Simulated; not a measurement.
Pressure against volume in Ti3In

It was relaxed at this level from a Materials Project cell.

All numbers below come from DFT PBE, scalar-relativistic, plane waves, PAW. Settings of the last relaxation (8-atom cell): 420 eV, 6×6×8 k points, Gaussian smearing of 0.10 eV, no spin polarisation.

```yaml
crystal:
  lattice:
    - [5.92155, 0.00000, 0.00000]
    - [-2.96078, 5.12821, 0.00000]
    - [0.00000, 0.00000, 4.79225]
  atoms:
    - { symbol: Ti, position: [0.16448, 0.32896, 0.25000] }
    - { symbol: Ti, position: [0.67104, 0.83552, 0.25000] }
    - { symbol: Ti, position: [0.16448, 0.83552, 0.25000] }
    - { symbol: Ti, position: [0.83552, 0.67104, 0.75000] }
    - { symbol: Ti, position: [0.32896, 0.16448, 0.75000] }
    - { symbol: Ti, position: [0.83552, 0.16448, 0.75000] }
    - { symbol: In, position: [0.33333, 0.66667, 0.75000] }
    - { symbol: In, position: [0.66667, 0.33333, 0.25000] }
```

The cell was set to several volumes, with shape and atoms relaxed at each where symmetry leaves them free. Pressure is positive in compression, and energies count from the lowest row. No row has a gap on its mesh.

| row | V (Å³/atom) | P (GPa) | ΔE (meV/atom) |
| --- | --- | --- | --- |
| 1 | 16.008 | 17.84 | 108.8 |
| 2 | 16.554 | 12.31 | 57.8 |
| 3 | 17.099 | ? | ? |
| 4 | 17.645 | 3.49 | 5.7 |
| 5 | 18.191 | 0.00 | 0.0 |
| 6 | 18.736 | -3.00 | 5.4 |
| 7 | 19.282 | -5.57 | 20.2 |
| 8 | 20.010 | -8.43 | 52.4 |

Q: Find B = −V·ΔP/ΔV from rows 4 and 6 and from rows 1 and 2, and from the two its slope B′ and its value B0 at zero pressure.

A: Rows 4 and 6 give −(17.645 + 18.736)/2 × (-3.00 − (3.49))/(18.736 − 17.645) = 108.2 GPa at a mean pressure of 0.25 GPa. Rows 1 and 2 give −(16.008 + 16.554)/2 × (12.31 − (17.84))/(16.554 − 16.008) = 164.9 GPa at a mean pressure of 15.07 GPa. So B′ = (164.9 − 108.2)/(15.07 − (0.25)) = 3.83 and B0 = 108.2 − 3.83 × (0.25) = 107.2 GPa. A third-order Birch–Murnaghan fit to all the energies gives B0 = 107.8 GPa and B′ = 4.1.

Q: Estimate the pressure and energy of row 3.

A: From row 5, V0 = 18.191 × (1 + (0.00)/107.2) = 18.191 Å³/atom. Murnaghan's form P = (B0/B′)·[(V0/V)^B′ − 1] gives (107.2/3.83) × [(18.191/17.099)^3.83 − 1] = 7.49 GPa; the computed pressure is 7.56 GPa, so the estimate is off by -0.07 GPa. The work of compression from row 4, with the mean of the two pressures, gives ΔE = 5.7 + (7.49 + 3.49)/2 × (17.645 − 17.099)/160.2 × 1000 = 24.4 meV/atom (1 eV/Å³ = 160.2 GPa); the computed value is 24.2 meV/atom.

All volumes keep the k mesh of the relaxed cell. A later test with randomly moved atoms came back to the same energy, though modes that don't fit the test's cell weren't probed.

Wall time of the runs with 8 atoms in the input, where recorded: PBE fixed-volume relaxation (7 runs), 40 s to 2.7 min each; PBE cell relaxation, 3.4 min. They ran on one thread of Arm Neoverse V2 or Intel Xeon at 2.5 GHz (Skylake/Cascade Lake). Launch command: `dft run input.yaml --threads 1 --pin off --max-ram 2560MiB --backend cpu --events-out ev --progress --plain --runs-dir out`. Each time covers all that its run computed. The hosts were shared, so the times are rough. The program was a development build.
